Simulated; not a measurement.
Write the native input for the program that does the following.

* Task: relaxation of cell and atoms
* Functional: PBEsol
* Dispersion: D3(BJ)-ATM
* Potentials or basis: built-in PAW
* Cutoff: 420 eV (not typed: the program's choice for these potentials)
* k mesh: 9 × 6 × 5
* Occupations: fermi-dirac, width 0.05 eV
* Spin: no spin polarisation

The system is Mg3Si.

```
CELL_PARAMETERS angstrom
3.12725 0.00000 0.00000
0.00000 4.93519 0.00000
0.00000 0.00000 5.19634
ATOMIC_POSITIONS crystal
Si 0.50000 0.00000 0.16437
Mg 0.50000 0.50000 0.84138
Mg 0.00000 0.50000 0.32648
Mg 0.00000 0.00000 0.66778
```

The cell comes from a database or a generator and needn't be the stable form of this composition.

The input as run:

input.yaml

```yaml
crystal:
  lattice:
    - [3.127251, 0.0, 0.0]
    - [0.0, 4.935192, 0.0]
    - [0.0, 0.0, 5.196337]
  atoms:
    - { symbol: Si, position: [0.5, 0.0, 0.164367] }
    - { symbol: Mg, position: [0.5, 0.5, 0.841382] }
    - { symbol: Mg, position: [0.0, 0.5, 0.326476] }
    - { symbol: Mg, position: [0.0, 0.0, 0.667775] }
hamiltonian:
  xc: pbesol
  pseudopotentials: { kind: paw }
  dispersion: d3bjatm
kpoints:
  mp_grid: { grid: [9, 6, 5] }
scf:
  occupations: { method: fermi_dirac, width: 0.05 }
output:
  forces: true
  stress: true
  eigenvalues: true
relax:
  f_tol: 0.01
  max_steps: 40
  cell: { stress_tol: 0.05 }
```

Potentials or basis: built-in PAW.

Run with:

```bash
$ dft run input.yaml --threads 2 --pin off --max-ram 5632MiB --backend cpu --events-out ev --progress --plain --runs-dir out
```

It gave:

The relaxed volume is 18.62 Å³/atom, the relaxed cell is a = 2.891 Å, b = 4.905 Å, c = 5.254 Å, α = 90.00°, β = 90.00°, γ = 90.00° and the space group after relaxing (to 0.05 Å) is Pmm2 (No. 25). The energy gained by relaxing is 28.0 meV/atom and the ionic steps are 8. The pressure after relaxing is 0.0 GPa and the band gap on the k mesh is none (metal or under the smearing width).

Caveat: the plane-wave basis is chosen anew once the cell has moved, so the energies of steps on either side of that aren't comparable; pairwise dispersion overbinds metals, which lowers pressure and volume; the PAW data sets come from PBE, with cores solved anew for the run's functional, which leaves a small shift of forces and pressure.

Wall time 60 s on 2 threads of Arm Neoverse V1, on a shared host, peak memory 0.42 GiB.
